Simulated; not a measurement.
A run on TiO that went wrong

The input below was meant for crystalline TiO, with PBEsol, plane waves and PAW.

```yaml
crystal:
  lattice:
    - [5.3887603073, 1.0e-10, 0.0]
    - [-2.6943801537, 4.666803321, 0.0]
    - [0.0, 0.0, 10.5210600612]
  atoms:
    - { symbol: Ti, position: [0.3333333333, 0.6666666667, 0.25] }
    - { symbol: Ti, position: [0.6666666667, 0.3333333333, 0.75] }
    - { symbol: O, position: [0.0, 0.0, 0.0] }
    - { symbol: O, position: [0.0, 0.0, 0.5] }
basis:
  ecutwfc: 420
kpoints:
  mp_grid: { grid: [6, 6, 2] }
hamiltonian:
  xc: pbesol
scf:
  occupations: { method: gaussian, width: 0.1 }
  max_iter: 81
output:
  forces: true
  stress: true
  eigenvalues: true
```

Command:

```bash
dft run input.yaml --threads 1 --pin off --max-ram 2560MiB --backend cpu --events-out ev --progress --plain --runs-dir out
```

From the log (HF is the Harris–Foulkes energy, dr2 the density residual in eV):

```text
band count auto-derived: 27, from the close of a first SCF at 22 (N_el = 36.0; filled up to band 18; 22 by the electrons, moments and atoms)
Pseudopotential: Ti, paw, valence charge 12, recommended cutoff 420 eV (normal)
Pseudopotential: O, paw, valence charge 6, recommended cutoff 420 eV (normal)
Crystal: 4 atoms, lattice volume = 264.587 Å³
Basis set: ecut = 420 eV, 5141 PW (Γ), exchange–correlation on 80×80×144 points (8 copies of the dense FFT grid, shifted against one another)
Bands: 22, of which v1, the nominal top of the filled ones, is band 18 counted from 1 (17 counted from 0)
Symmetry: 24 space group operations
Space group: P63/mmc (ITA 194), of the structure as read, at distance tolerance 6.4e-5 Å
k-points: 14 of 72
PAW frozen core: Ti, regenerated for the run's functional, and the local potential with it (the file was generated under x = pbe(κ = 0.804, μ = 0.2195), c = pbe(β = 0.0667))
PAW frozen core: O, regenerated for the run's functional, and the local potential with it (the file was generated under x = pbe(κ = 0.804, μ = 0.2195), c = pbe(β = 0.0667))
Initial density: superposition of atomic densities, corrected by the library's trained network
SCF iter   1: HF=-6047.668599 eV  Δρ=1.68e-2  dr2=1.48e0
SCF iter   2: HF=-6047.911979 eV  Δρ=5.13e-2  dr2=8.53e0  recentre
SCF iter   3: HF=-6047.680939 eV  Δρ=1.75e-2  dr2=8.68e-1
SCF iter   4: HF=-6047.647049 eV  Δρ=8.02e-3  dr2=2.45e-1
   ...
SCF iter  18: HF=-6047.654376 eV  Δρ=4.75e-5  dr2=7.87e-6  recentre
SCF iter  19: HF=-6047.654376 eV  Δρ=1.97e-5  dr2=4.22e-7
SCF iter  20: F=-6047.654377 eV  HF=-6047.654377 eV  Δρ=1.17e-6  dr2=6.18e-9
SCF 1, on 22 bands, converged in 20 iterations: F = -6047.654377 eV; the run's SCF on all bands comes behind
The result of the SCF on 22 bands, without a stress, told ahead of the SCF on all bands, whose result is the run's:
SCF converged after 20 iterations
the SCF continued from solved bands 1 time: it had met the step criteria, and a check or a search after that, or one behind its result, did not accept the state (scf_continued_from_solved_bands); the iterations above count all of it, but for earlier runs of one resumed from a density
Free energy (F): -6047.654377 eV
E sigma→0 (E₀):  -6047.541708 eV
Entropy (-TS):   -0.225337 eV (-56.334 meV/atom)
Fermi energy:    -1.394787 eV
--- Forces (eV/Å), atoms counted from 1 ---
  atom   1  Ti     0.00000000     0.00000000     0.00000000
  atom   2  Ti    -0.00000000     0.00000000     0.00000000
  atom   3  O     -0.00000000    -0.00000000     0.00000000
  atom   4  O     -0.00000000     0.00000000     0.00000000
```

Task: What is the cause?
A. A total moment locked at a wrong value
B. No empty bands beside a smearing
C. Two atoms' positions swapped
D. Lattice vectors in bohr read as angstrom
E. A Hubbard U on a shell that the atom lacks

Result: D. Every length is 1.89 times too long, so the atoms are nearly free. The cure is the vectors in angstrom.

Mended input, as a difference (which also takes the mesh and iteration limit of the reference run):

```diff
 crystal:
   lattice:
-    - [5.3887603073, 1.0e-10, 0.0]
-    - [-2.6943801537, 4.666803321, 0.0]
-    - [0.0, 0.0, 10.5210600612]
+    - [2.8516080131, 0.0, 0.0]
+    - [-1.4258040066, 2.469564981, 0.0]
+    - [0.0, 0.0, 5.567503]
 kpoints:
-  mp_grid: { grid: [6, 6, 2] }
+  mp_grid: { grid: [18, 18, 8] }
 scf:
-  max_iter: 81
```

With the mended input the run converges and gives no gap, a pressure of -10.00 GPa. The faulty run's energy lay 6.78 eV per atom higher.

The mended run took 15 s on 1 thread of Intel(R) Xeon(R) Platinum 8259CL CPU @ 2.50GHz (Skylake/Cascade Lake) (shared host), peak memory 0.46 GiB.

This form isn't the usual stable structure of the compound.